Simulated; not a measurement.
# ZrPbO$_{3}$ (Pm-3m), ideal shear of a crystal plane

Computed with DFT r2SCAN, scalar-relativistic, plane waves, PAW. Settings: plane waves to 500 eV, k-mesh 6×6×2 (Γ-centred), Gaussian smearing 0.05 eV. Spin–orbit coupling is left out, which can shift energies with elements as heavy as these. No spin polarisation. Energies are free energies at this smearing, counted from the undisturbed cell; pressure is positive in compression.

The undisturbed cell (relaxed at this level; it needn't be the usual structure):

```
Zr Pb O
1.0
     0.00000   -4.15955    0.00000
     0.00000    0.00000   -4.15955
    12.47865    0.00000    0.00000
Zr Pb O
3 3 9
Direct
  0.00000 0.00000 0.24998
  0.00000 0.00000 0.58332
  0.00000 0.00000 0.91665
  0.50000 0.50000 0.08332
  0.50000 0.50000 0.41665
  0.50000 0.50000 0.74998
  0.00000 0.00000 0.08332
  0.00000 0.00000 0.41665
  0.00000 0.00000 0.74998
  0.00000 0.50000 0.24998
  0.00000 0.50000 0.58332
  0.00000 0.50000 0.91665
  0.50000 0.00000 0.24998
  0.50000 0.00000 0.58332
  0.50000 0.00000 0.91665
```

The cut lies on the cell's a–b face, a (1 0 0) plane (indices in the standard cell, whose axes needn't be the Cartesian ones shown) of area 17.30 Å², between layers 2.08 Å apart. Vector c is tilted by f times 1·a + 0·b (length 4.160 Å) with the atoms' Cartesian places fixed: one unrelaxed fault a cell. The traction is dγ/du, the slope of γ against the slip u in Å. Some rows repeat others by symmetry and weren't run.

| f | γ (mJ/m²) | traction (GPa) |
| --- | --- | --- |
| 0.0000 | 0 | 0.0 |
| 0.1000 | 242 | 12.1 |
| 0.2000 | 1054 | 26.9 |
| 0.3000 | 2402 | 35.8 |
| 0.4000 | 3781 | 26.8 |
| 0.5000 | 4375 | 0.0 |
| 0.6000 | 3781 | -26.8 |
| 0.7000 | 2402 | -35.8 |
| 0.8000 | 1054 | -26.9 |
| 0.9000 | 242 | -12.1 |

Task: Read off the first barrier and the stress needed to climb it, and compare with Frenkel's sinusoid.

Result: The first sampled maximum lies at f = 0.500, a slip of 2.08 Å, with γ ≈ 4375 mJ/m², which stands in for the unstable fault energy γ_us, and the steepest sampled slope before it is 35.8 GPa. A sinusoid γ = γ_us sin²(πu/λ) with its maximum there has λ = 4.16 Å and a largest slope πγ_us/λ = 33.0 GPa (1 mJ/m² per Å = 0.01 GPa).

Task: Is there a metastable fault on this line?

Result: Apart from points where γ returns to about zero, no local minimum shows among the samples, so at this sampling the line offers no fault for a dislocation to split on; a fault can still lie off the line.

The cut is rigid; relaxing the faces lowers these energies and usually the stresses.

Cost: 6 runs of about 9.5 core-minutes in all, on Arm Neoverse V2 (shared hosts).